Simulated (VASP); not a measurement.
Mg3Fe and the effect of the starting magnetic order

```xyz
8
Lattice="2.9334 0.0000 0.0000 0.0000 4.6696 0.0000 0.0000 0.0000 10.2976" Properties=species:S:1:pos:R:3 pbc="T T T"
Fe    0.0000    0.0000    0.8177
Fe    0.0000    0.0000    5.9665
Mg    0.0000    2.3348    4.4169
Mg    0.0000    2.3348    9.5657
Mg    1.4667    2.3348    1.6485
Mg    1.4667    2.3348    6.7973
Mg    1.4667    0.0000    3.4146
Mg    1.4667    0.0000    8.5634
```

The cell comes from a database or a generator and needn't be the stable form of this composition.

Kept alike: task single point; functional r2SCAN; k mesh 7 × 5 × 2; occupations fermi-dirac, width 0.05 eV. Program: VASP, PBE PAW files Fe, Mg, 520 eV. The mesh is that of the run's cell of 8 atoms. No spin-orbit coupling.

```csv
starting magnetic order,largest site moment (μB),moment of the cell (μB),free energy over the lowest row (meV/atom)
antiferromagnetic,2.82,0.00,6.62
ferrimagnetic,2.82,0.00,6.62
ferromagnetic,2.82,5.21,0.00
non-magnetic,0.00,0.00,327.51
random collinear,2.82,5.21,0.00
```

For a metal such a mesh leaves the last digits unconverged. Moments of the cell are magnitudes, and a label names the start alone. The runs hold the magnetic state that their start led to, which needn't be the lowest. The row without spin has no moments by construction. Site moments count inside each atom's sphere or projector. All rows use potentials made for PBE.

Q: What does the starting magnetic order change here?

A: The largest site moment runs from 0.00 (non-magnetic) to 2.82 μB (antiferromagnetic; ferrimagnetic; ferromagnetic; random collinear). The moment of the cell runs from 0.00 (antiferromagnetic; ferrimagnetic; non-magnetic) to 5.21 μB (ferromagnetic; random collinear). The free energy is lowest at ferromagnetic; random collinear, and 327.51 meV an atom higher at non-magnetic. Starts that end at one energy have found one state: antiferromagnetic; ferrimagnetic | ferromagnetic; random collinear.

Timing: 5 timed runs behind this (r2SCAN single point; inputs of 8 atoms) took 4.1 to 9.6 min of wall time each (median 8.2 min), on one MPI rank of AMD EPYC 9R45 (Zen 5). Launch command: `mpirun -np 1 vasp_std > vasp.out`. The hosts were shared, so the times are rough.
